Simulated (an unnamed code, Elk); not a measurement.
**CdTe: Fourier components of the all-electron density**

```yaml
crystal:
  lattice:
    - [0.00000, 3.28211, 3.28211]
    - [3.28211, 0.00000, 3.28211]
    - [3.28211, 3.28211, 0.00000]
  atoms:
    - { symbol: Cd, position: [0.00000, 0.00000, 0.00000] }
    - { symbol: Te, position: [0.75000, 0.75000, 0.75000] }
```

Atom numbers follow the list: Cd1, Te2.

Structure from Materials Project entry mp-406 (possibly hypothetical), not relaxed further.

No spin–orbit coupling, which matters for the heavy atoms here.

These are results of Elk 11.2.3 with local patches, DFT, PBE, all-electron APW+lo, Dirac cores, scalar-relativistic bands, not measurements.

Numerical set-up: a Γ-centred 7×7×7 k mesh, Fermi–Dirac smearing of 0.0272 eV, R·Kmax = 8 on the mean sphere radius, lmax = 10, no spin polarisation; the unnamed code's LAPW agrees with Elk's plain run of this crystal within 0.15 eV in the gap (where the two part, Elk's levels and gaps are left out).

|F| is in electrons for the cell listed above (2 atoms), for atoms at rest (no thermal factor, no anomalous dispersion); h k l refer to that cell's reciprocal vectors, one member of each set of equal d and |F|.

```tsv
h k l	count	d (Å)	sin θ/λ (1/Å)	F modulus (e)
1 1 1	8	3.7899	0.132	63.09
0 1 1	6	3.2821	0.152	?
1 2 1	12	2.3208	0.215	78.58
0 1 2	24	1.9792	0.253	52.52
2 0 0	8	1.8949	0.264	2.74
2 2 0	6	1.6411	0.305	68.77
3 1 1	24	1.5059	0.332	?
1 -1 -2	24	1.4678	0.341	2.90
2 3 3	24	1.3399	0.373	62.29
3 1 3	24	1.2633	0.396	42.68
0 0 3	8	1.2633	0.396	42.70
0 2 -2	12	1.1604	0.431	?
```

(1) Fill in the row 0 1 1.

(2) Fill in the row 0 2 -2.

(3) Fill in the row 3 1 1.

(4) What is F(000)?

Answers

(1) |F| = 3.08 e.

(2) |F| = 57.40 e.

(3) |F| = 46.83 e.

(4) The number of electrons in the cell, 100.

Wall times with 2 atoms in the input: unnamed code, 16 s on one thread of Intel Xeon Platinum 8488C (Sapphire Rapids). Time covers all that its run computed. Some hosts were shared, and the unnamed code was a development build.
